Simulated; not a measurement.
Set up this calculation, as the native input.

| Quantity | Value |
| --- | --- |
| Task | relaxation of cell and atoms |
| Functional | PBE |
| Dispersion | D3(BJ) |
| Potentials or basis | built-in PAW |
| Cutoff | 420 eV (not typed: the program's choice for these potentials) |
| k mesh | 8 × 8 × 8 |
| Occupations | fermi-dirac, width 0.05 eV |
| Spin | collinear spin, ferromagnetic start |
| Starting moments | [1.0, 0.0] μB |

YbAs:

```
CELL_PARAMETERS angstrom
0.00000 2.84900 2.84900
2.84900 0.00000 2.84900
2.84900 2.84900 0.00000
ATOMIC_POSITIONS crystal
Yb 0.00000 0.00000 0.00000
As 0.50000 0.50000 0.50000
```

These files were run (other wordings do the same):

input.yaml

```yaml
crystal:
  lattice:
    - [0.0, 2.849, 2.849]
    - [2.849, 0.0, 2.849]
    - [2.849, 2.849, 0.0]
  atoms:
    - { symbol: Yb, position: [0.0, 0.0, 0.0], spin: 1.0 }
    - { symbol: As, position: [0.5, 0.5, 0.5] }
hamiltonian:
  xc: pbe
  pseudopotentials: { kind: paw }
  dispersion: d3bj
magnetization:
  spin_polarized: true
kpoints:
  mp_grid: { grid: [8, 8, 8] }
scf:
  occupations: { method: fermi_dirac, width: 0.05 }
output:
  forces: true
  stress: true
relax:
  f_tol: 0.01
  max_steps: 40
  cell: { stress_tol: 0.05 }
```

Potentials or basis: built-in PAW.

Command:

```sh
$ dft run input.yaml --threads 2 --pin off --max-ram 5632MiB --backend cpu --events-out ev --progress --plain --runs-dir out
```

Results of the run:

- Relaxed volume: 23.31 Å³/atom
- Relaxed cell: a = 4.040 Å, b = 4.040 Å, c = 4.040 Å, α = 60.00°, β = 60.00°, γ = 60.00°
- Space group after relaxing (to 0.05 Å): Fm-3m (No. 225)
- Energy gained by relaxing: 0.3 meV/atom
- Ionic steps: 4
- Pressure after relaxing: 0.0 GPa
- Net moment: 0.00 μB per cell
- Absolute moment: 0.00 μB per cell

Caveat: the plane-wave basis is chosen anew once the cell has moved, so the energies of steps on either side of that aren't comparable; without U or exact exchange the f levels are misplaced, which can close gaps and shift moments and volumes; the starting moments weren't kept.

Wall time 11 s on 2 threads of Arm Neoverse V1, with other jobs on the host, peak memory 0.37 GiB.
